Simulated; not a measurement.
**MgGeP2: what symmetry allows forces and stress to be**

```xyz
4
Lattice="3.8526 0.0000 0.0000 0.0000 3.8526 0.0000 0.0000 0.0000 5.9071" Properties=species:S:1:pos:R:3 pbc="T T T"
Mg    0.0000    0.0000    0.0000
Ge    1.9263    1.9263    2.9535
P     0.0000    1.9263    1.5902
P     2.3013    0.0000    4.3168
```

Computed with DFT PBEsol, scalar-relativistic, plane waves, PAW.

Cutoff 420 eV; k points 10×10×6 on the computed 4-atom cell (Γ-centred); Gaussian smearing, width 0.05 eV; no spin polarisation.

This distorted cell has space group Pm, with 2 operations.

Question: Without a calculation: in which directions can each atom feel a force?

Answer: A force must be left unchanged by every operation that keeps its atom in place, so it lies in the space that those operations leave fixed. Atoms that the group maps onto each other feel forces of one size.
```
atom site symmetry operations at the site equivalent to atom allowed force (Cartesian)
 Mg1              m                       2                   1  in the plane normal to (0.00, 1.00, 0.00)
 Ge2              m                       2                   2  in the plane normal to (0.00, 1.00, 0.00)
  P3              m                       2                   3  in the plane normal to (0.00, 1.00, 0.00)
  P4              m                       2                   4  in the plane normal to (0.00, 1.00, 0.00)
```

That leaves 8 independent force components of 12, tied by 2 conditions that the forces sum to zero, so 6 remain. A relaxation in this cell that keeps the symmetry moves the atoms in these directions alone.

Question: And the stress tensor?

Answer: It must be invariant under the point group, which leaves 4 independent components: yz, xy vanish.

Question: Do the computed values obey this?

Answer: Yes. Forces (eV/Å):
```
Mg1  2.289  0.000  1.254
Ge2  0.408  0.000  0.291
P3   0.097  0.000 -0.023
P4  -2.794  0.000 -1.523
```

Stress (GPa, compression positive, xx yy zz yz xz xy): 0.47 -0.67 2.94 0.00 4.11 0.00. The program imposes the same operations on density, forces and stress, so this confirms the analysis and is no independent test of the calculation.

Timing: the PBEsol single point behind this (4 atoms in its input) took 19 s of wall time on one thread (processor not recorded). The program was a development build.
